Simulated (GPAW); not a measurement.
The system is PtS2.

```xyz
3
Lattice="3.5432 0.0000 0.0000 -1.7716 3.0685 0.0000 0.0000 0.0000 5.0388" Properties=species:S:1:pos:R:3 pbc="T T T"
Pt    0.0000    0.0000    0.0000
S     1.7716    1.0228    3.8950
S     0.0000    2.0457    1.1438
```

* Program: GPAW 26.7.0
* Task: relaxation of cell and atoms
* Functional: PBE
* Potentials or basis: GPAW PAW data sets (gpaw-data 1.2.1)
* Cutoff: 600 eV
* Basis: pw
* k mesh: 6 × 6 × 4
* Occupations: fermi-dirac, width 0.05 eV
* Spin: no spin polarisation

At the start: pressure 11.8 GPa; volume 18.26 Å³/atom.

Problem. How do energy, volume and symmetry change on relaxing?

Solution. Over 14 steps the energy falls by 70.3 meV/atom and the volume is 22.82 Å³/atom (+25.0 %); space group P-3m1 (No. 164, to 0.05 Å).

The path:
```tsv
step	energy change (eV)	largest force (eV/Å)	pressure (GPa)	volume (Å³)
1	0.0000	1.2943	11.79	54.78
2	-0.1002	0.7456	6.98	55.84
3	-0.1598	0.0239	0.91	57.46
4	-0.1609	0.0480	0.32	57.67
5	-0.1616	0.0788	0.07	57.81
6	-0.1642	0.1531	-0.53	58.29
7	-0.1693	0.2350	-1.17	59.21
8	-0.1802	0.3140	-1.69	61.19
9	-0.1976	0.2940	-1.33	64.64
10	-0.2081	0.1106	0.09	68.11
11	-0.2088	0.0642	0.33	68.34
12	-0.2100	0.0083	0.53	68.26
13	-0.2105	0.0297	0.46	68.18
14	-0.2110	0.0291	0.28	68.46
```

Final structure:
```
Pt S
1.0
     3.57516    0.00000    0.00000
    -1.78758    3.09618    0.00000
     0.00000    0.00000    6.18508
Pt S
1 2
Cartesian
  0.0000 0.0000 0.0000
  1.7876 1.0321 4.9575
  0.0000 2.0641 1.2276
```

Caveat: the real-space grid changes only in steps as the cell moves; the volume moved by over 15 % at a fixed basis, so the end points are rough; this functional lacks dispersion, which binds the layers, so the pressure and a relaxed spacing across them are unreliable, and here the layers came unbound; the volume moved by +25 % from the deposited cell, more than functionals usually miss.

Cost: the PBE cell relaxation behind this (3 atoms in its input) took 5.5 min of wall time on one thread of Arm Neoverse V2. The host was shared with other jobs, which can slow a run.
